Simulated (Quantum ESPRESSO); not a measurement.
Crystal: HgS.

```
Hg S
1.0
     0.00000    2.79076    2.79076
     2.79076    0.00000    2.79076
     2.79076    2.79076    0.00000
Hg S
1 1
Direct
  0.00000 0.00000 0.00000
  0.50000 0.50000 0.50000
```

Measurements of this composition are mostly on another form, of space group No. 152.

Base run:

* Program: Quantum ESPRESSO 7.5
* Functional: AM05
* Potentials or basis: SG15 PBE 1.2
* Cutoff: 898 eV
* Density cutoff: 3592 eV
* k mesh: 8 × 8 × 8
* Occupations: fermi-dirac, width 0.05 eV
* Spin: no spin polarisation

Its results: band gap on the k mesh none (metal or under the smearing width); pressure -4.2 GPa.

Task: The run is repeated on the same cell with these changes: functional from AM05 to RPBE. What comes out?

Result: Band gap on the k mesh none (metal or under the smearing width); pressure 1.8 GPa.

RPBE binds less tightly than AM05, so the same cell stands under more pressure.

Caveats: the potentials were made for another functional, which shifts forces and pressure; spin-orbit coupling is left out, which moves the levels of the heavy elements.

Wall time of the runs with 2 atoms in the input: RPBE band structure, 76 s; AM05 band structure, 79 s. They ran on one thread of Arm Neoverse V1. Each time covers all that its run computed. The hosts were shared with other jobs, which can slow a run.
